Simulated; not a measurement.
A plane-wave DFT run (scalar-relativistic PAW potentials unless the input names others): input and command.

```yaml
crystal:
  lattice:
    - [4.5667781017, -4.3090076838, -0.3368967898]
    - [4.5667781017, 4.3090076838, -0.3368967898]
    - [-1.1701041175, 0.0, 3.6138862731]
  atoms:
    - { symbol: Co, position: [0.0, 0.0, 0.0], spin: 2.65 }
    - { symbol: H, position: [0.2068711332, 0.6056931692, 0.8982943303] }
    - { symbol: H, position: [0.3943068308, 0.7931288668, 0.1017056697] }
    - { symbol: H, position: [0.6056931692, 0.2068711332, 0.8982943303] }
    - { symbol: H, position: [0.7931288668, 0.3943068308, 0.1017056697] }
    - { symbol: Br, position: [0.7830522134, 0.7830522134, 0.3030148527] }
    - { symbol: Br, position: [0.2169477866, 0.2169477866, 0.6969851473] }
    - { symbol: O, position: [0.7666515305, 0.2333484695, 0.0] }
    - { symbol: O, position: [0.2333484695, 0.7666515305, 0.0] }
basis:
  ecutwfc: "400 K"
kpoints:
  mp_grid: { grid: [6, 6, 10] }
hamiltonian:
  xc: pbe
scf:
  occupations: { method: gaussian, width: 0.02 }
  max_iter: 80
output:
  forces: true
  eigenvalues: true
  stress: true
magnetization:
  spin_polarized: true
```

```bash
dft run input.yaml --threads 1 --pin off --max-ram 2560MiB --backend cpu --events-out ev --progress --plain --runs-dir out
```

Problem. What will the program do with this input?

Solution. The program refuses it, because of a cutoff in the wrong unit (basis.ecutwfc: 420 → "400 K"). With the sound run's settings it is accepted.

Abridged log:
```
Error: inconsistent input (basis.ecutwfc, kpoints): the smallest per-k basis holds n_pw = 0 plane waves (k-point 1, counted from 0 among those solved) but the deck needs at least 25 band(s) per channel, and no run solves more bands than the smallest per-k basis has plane waves; raise basis.ecutwfc until the smallest per-k basis, which caps the automatic band count, holds at least 25 plane waves
```